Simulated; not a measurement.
Crystal: Br.

```
CELL_PARAMETERS angstrom
3.36325 -2.32255 0.00000
3.36325 2.32255 0.00000
0.00000 0.00000 8.70230
ATOMIC_POSITIONS crystal
Br 0.36510 0.63490 0.39010
Br 0.13490 0.86510 0.89010
Br 0.63490 0.36510 0.60990
Br 0.86510 0.13490 0.10990
```

Base run:

```yaml
Program: an electronic-structure code
Functional: LDA
Potentials_or_basis: all-electron LAPW, scalar-relativistic
Cutoff: 319 eV (chosen from the basis error)
Basis_error_allowed: 0.002 eV/atom
k_mesh: 7 × 7 × 3
Occupations: fermi-dirac, width 0.05 eV
Spin: no spin polarisation
```

Its results: band gap on the k mesh 1.76 eV, indirect (least direct gap 1.78 eV); pressure -1.2 GPa; largest force 0.694 eV/Å.

**Question.** After a change of settings the same cell gave: band gap on the k mesh 2.23 eV, indirect (least direct gap 2.25 eV); pressure 0.7 GPa; largest force 0.593 eV/Å. Which change was it?
A. functional from LDA to PBE
B. functional from LDA to PBEsol
C. functional from LDA to r2SCAN

**Answer.** C.

r2SCAN gives the wider gap, since meta-GGAs in the generalised Kohn-Sham scheme recover part of the derivative discontinuity.

Wall times with 4 atoms in the input: LDA band structure, 51 s; PBE band structure, 52 s; PBEsol band structure, 53 s; r2SCAN band structure, 55 s. They ran on 2 threads of Arm Neoverse V2. The times give a sense of scale, and aren't a controlled comparison. The hosts were shared with other jobs. The program was a development build.
